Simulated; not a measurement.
TiPt, DFT, PBE, PAW with the program's default frozen-core files, scalar-relativistic, run on 1 thread of Intel(R) Xeon(R) Platinum 8375C CPU @ 2.90GHz (Ice Lake) on a shared host.

The cell is COD entry 1523470, as deposited and not checked against the literature; nothing was relaxed. The listed cell was then made from it by scaling, straining or moving an atom.

Command: `dft run input.yaml --threads 1 --pin off --max-ram 2048MiB --backend cpu --events-out ev --progress --plain --runs-dir out`

```yaml
crystal:
  lattice:
    - [3.192, 0.0, 0.0]
    - [0.0, 3.192, 0.0]
    - [0.0, 0.0, 3.192]
  atoms:
    - { symbol: Ti, position: [0.536174812, 0.536174812, 0.536174812] }
    - { symbol: Pt, position: [0.0, 0.0, 0.0] }
kpoints:
  mp_grid: { grid: [10, 10, 10] }
scf:
  occupations: { method: fermi_dirac, width: 0.05 }
hamiltonian:
  xc: pbe
  pseudopotentials: { kind: paw }
output:
  forces: true
  stress: true
  eigenvalues: true
  efg: { contact_densities: true }
```

(1) How large is the problem that the program sets up?

(2) About how long does it take?

(3) And the same cell and mesh by full-potential LAPW, asked for forces, stress, eigenvalues, on the same hardware?

(4) And the same cell and mesh by all-electron PAW (datasets made for this crystal), asked for forces, stress, eigenvalues, efg, on the same hardware?

Results:

(1) 116 irreducible k-points, 619 plane waves at Γ, 19 bands.

(2) 6.6 s of wall time for 6 SCF iterations. Times on shared machines scatter by tens of per cent.

(3) 63 s.

(4) 17 s.
